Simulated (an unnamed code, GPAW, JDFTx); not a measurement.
# MnPt3: 3 runs at one level of theory

```
Pt Mn
1.0
     3.90000    0.00000    0.00000
     0.00000    3.90000    0.00000
     0.00000    0.00000    3.90000
Pt Mn
3 1
Cartesian
  1.9500 1.9500 0.0000
  1.9500 0.0000 1.9500
  0.0000 1.9500 1.9500
  0.0000 0.0000 0.0000
```

Alike in all runs: task single point; functional PBEsol; k mesh 7 × 7 × 7; occupations fermi-dirac, width 0.05 eV; collinear spin, ferromagnetic start; no spin-orbit coupling. Pressure is positive in compression and, in plane waves, holds the error of the finite cutoff.

```json
{"program and potentials": "unnamed code, all-electron LAPW, scalar-relativistic", "plane-wave cutoff (eV)": "-", "notes": "-", "pressure (GPa)": "-4.89", "net moment per atom (μB)": "1.05"}
{"program and potentials": "JDFTx, PseudoDojo-SR-PBEsol-0.4.1-standard with smoothed tails", "plane-wave cutoff (eV)": "1306", "notes": "17.25 valence electrons an atom on average", "pressure (GPa)": "-5.06", "net moment per atom (μB)": "1.05"}
{"program and potentials": "GPAW, PAW data sets generated for this functional", "plane-wave cutoff (eV)": "600", "notes": "15.75 valence electrons an atom on average", "pressure (GPa)": "-4.63", "net moment per atom (μB)": "1.05"}
```

The pressure spans -5.06 (JDFTx, PseudoDojo-SR-PBEsol-0.4.1-standard with smoothed tails) to -4.63 GPa (GPAW, PAW data sets generated for this functional), with all-electron results at -4.89. All agree on the net moment per atom. The state is the one that the start led to, which needn't be the lowest.

The functional is the same throughout but for its coding, so the spread measures potentials, basis and numerics; runs on potential files found faulty are left out.

Wall time of the runs with 4 atoms in the input: PBEsol single point in the unnamed code, 26 s on 4 threads of Arm Neoverse V2. Each time covers all that its run computed. The hosts were shared with other jobs. The unnamed code was a development build.
